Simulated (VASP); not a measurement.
Crystal: In2Bi.

```xyz
6
Lattice="5.4760 0.0000 0.0000 -2.7380 4.7424 0.0000 0.0000 0.0000 6.5400" Properties=species:S:1:pos:R:3 pbc="T T T"
Bi    2.7380    1.5808    4.9050
Bi    0.0000    3.1616    1.6350
In    2.7380    1.5808    1.6350
In    0.0000    3.1616    4.9050
In    0.0000    0.0000    3.2700
In    0.0000    0.0000    0.0000
```

| Property | Result |
| --- | --- |
| Program | VASP 6.6.1 |
| Task | single point |
| Functional | PBE |
| Potentials or basis | VASP PAW PBE potentials, release 64 (Bi_d, In_d) |
| Cutoff | 520 eV |
| k mesh | 6 × 6 × 4 |
| Occupations | fermi-dirac, width 0.05 eV |
| Spin | no spin polarisation |

On this cell: pressure 2.3 GPa; largest force under 0.003 eV/Å; band gap on the k mesh none (metal or under the smearing width).

The same run follows on a disturbed copy (atoms moved at random, drawn with an rms of 0.05 Å):

```xyz
6
Lattice="5.4760 0.0000 0.0000 -2.7380 4.7424 0.0000 0.0000 0.0000 6.5400" Properties=species:S:1:pos:R:3 pbc="T T T"
Bi    2.7295    1.6026    4.9212
Bi    0.0469    3.1170    1.6366
In    2.7474    1.6056    1.6238
In    0.0057    3.1626    4.9122
In   -0.0221   -0.0262    3.2926
In    0.0093   -0.0195   -0.0374
```

Problem. What does the disturbed cell give?

Solution. The energy (extrapolated to zero smearing) moves by +2.4 meV/atom; pressure 2.3 GPa; largest force 0.201 eV/Å; band gap on the k mesh none (metal or under the smearing width).

Forces in eV/Å, atoms in the order of the input:
```
Bi   0.049 -0.094 -0.049
Bi  -0.125  0.153  0.036
In   0.085 -0.163  0.042
In  -0.046  0.026 -0.032
In   0.029  0.041 -0.124
In   0.007  0.036  0.127
```

Stress tensor (GPa, compression positive):
```
 2.35 -0.12  0.00
-0.12  1.91  0.00
 0.00  0.00  2.78
```

Caveats: spin-orbit coupling is left out, which moves the levels of the heavy elements.

Timing: of two timed runs behind this (PBE single point; inputs of 6 atoms), the shorter needed 3.6 min of wall time and the longer 11 min, on one MPI rank of AMD EPYC 7R43 (Zen 3). Launch command: `mpirun -np 1 vasp_std > vasp.out`. The hosts were shared with other jobs, which can slow a run.
